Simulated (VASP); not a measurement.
K2TiF6:

```xyz
9
Lattice="5.7150 0.0000 0.0000 -2.8575 4.9493 0.0000 0.0000 0.0000 4.6560" Properties=species:S:1:pos:R:3 pbc="T T T"
Ti    0.0000    0.0000    0.0000
K     2.8575    1.6498    1.3968
K     0.0000    3.2996    3.2592
F     2.8575    3.4051    3.5199
F     1.3373    0.7721    3.5199
F     4.3777    0.7721    3.5199
F     1.5202    4.1772    1.1361
F     0.0000    1.5442    1.1361
F    -1.5202    4.1772    1.1361
```

* Program: VASP 6.6.1
* Task: single point
* Functional: PBE
* Potentials or basis: VASP PAW PBE potentials, release 64 (Ti_sv, K_sv, F)
* Cutoff: 520 eV
* k mesh: 6 × 6 × 6
* Occupations: fermi-dirac, width 0.05 eV
* Spin: no spin polarisation

On this cell: pressure -0.4 GPa; largest force 0.818 eV/Å; band gap on the k mesh 4.49 eV, indirect (least direct gap 4.52 eV).

The same run follows on a disturbed copy (atoms moved at random, drawn with an rms of 0.05 Å):

```
CELL_PARAMETERS angstrom
5.71500 0.00000 0.00000
-2.85750 4.94934 0.00000
0.00000 0.00000 4.65600
ATOMIC_POSITIONS crystal
Ti 0.99076 0.99614 0.00045
K 0.65946 0.33093 0.29218
K 0.33466 0.67512 0.70388
F 0.84179 0.68129 0.75988
F 0.30770 0.14618 0.75982
F 0.85768 0.16164 0.74950
F 0.68824 0.83726 0.24125
F 0.15482 0.30649 0.24758
F 0.14721 0.84139 0.24177
```

Problem. What does the disturbed cell give?

Solution. The energy moves by +2.9 meV/atom; pressure 0.7 GPa; largest force 0.987 eV/Å; band gap on the k mesh 4.54 eV, indirect (least direct gap 4.55 eV).

Forces on the atoms (eV/Å):
```
Ti   0.937  0.239 -0.196
K   -0.004  0.014  0.075
K   -0.038 -0.127 -0.059
F   -0.154  0.214  0.665
F   -0.086 -0.036  0.729
F   -0.249 -0.118  0.654
F   -0.400 -0.006 -0.466
F   -0.107 -0.165 -0.815
F    0.101 -0.015 -0.586
```

Stress tensor (GPa, compression positive):
```
 2.54  0.04 -0.02
 0.04  1.04 -0.46
-0.02 -0.46 -1.53
```

A k mesh can miss the band edges.

Of two timed runs behind this (PBE single point; inputs of 9 atoms), the shorter took 2.1 min of wall time and the longer 7.1 min, on one MPI rank of Intel Xeon 6975P-C (Granite Rapids). Launch command: `mpirun -np 1 vasp_std > vasp.out`. The hosts were shared with other jobs.
